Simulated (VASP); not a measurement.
The system is TiAs.

```xyz
4
Lattice="3.6802 0.0000 0.0000 -1.8401 3.1871 0.0000 0.0000 0.0000 6.0237" Properties=species:S:1:pos:R:3 pbc="T T T"
As    0.0000    2.1248    1.5059
As    1.8401    1.0624    4.5178
Ti    0.0000    0.0000    0.0000
Ti    0.0000    0.0000    3.0118
```

The cell is a database's computed one.

| Quantity | Value |
| --- | --- |
| Program | VASP 6.6.1 |
| Task | relaxation of cell and atoms |
| Functional | LDA |
| Potentials or basis | VASP PAW LDA potentials, release 64 (As, Ti_sv) |
| Cutoff | 600 eV |
| k mesh | 8 × 8 × 4 |
| Occupations | fermi-dirac, width 0.05 eV |
| Spin | no spin polarisation |

At the start: pressure -6.5 GPa; volume 17.66 Å³/atom.

Question: How do energy, volume and symmetry change on relaxing?

Answer: Over 9 steps the energy falls by 22.6 meV/atom and the volume is 16.69 Å³/atom (-5.5 %); space group P6_3/mmc (No. 194, to 0.05 Å).

Step by step:
```csv
step,energy change (eV),largest force (eV/Å),pressure (GPa),volume (Å³)
1,0.0000,0.0000,-6.46,70.65
2,-0.0052,0.0000,7.84,63.61
3,-0.0803,0.0000,0.10,66.94
4,-0.0803,0.0000,0.22,66.87
5,-0.0878,0.0000,0.18,66.79
6,-0.0905,0.0000,0.15,66.70
7,-0.0905,0.0000,0.14,66.69
8,-0.0905,0.0000,-0.18,66.85
9,-0.0906,0.0000,-0.02,66.76
```

Final structure:
```xyz
4
Lattice="3.5729 0.0000 0.0000 -1.7865 3.0943 0.0000 0.0000 0.0000 6.0386" Properties=species:S:1:pos:R:3 pbc="T T T"
As    0.0000    2.0628    1.5097
As    1.7865    1.0314    4.5290
Ti    0.0000    0.0000    0.0000
Ti    0.0000    0.0000    3.0193
```

Cost: the LDA cell relaxation behind this (4 atoms in its input) took 6.9 min of wall time on 2 MPI ranks of Intel Xeon Platinum 8259CL (Skylake/Cascade Lake). The command was `mpirun -np 2 vasp_std > vasp.out`. The host was shared with other jobs, which can slow a run.
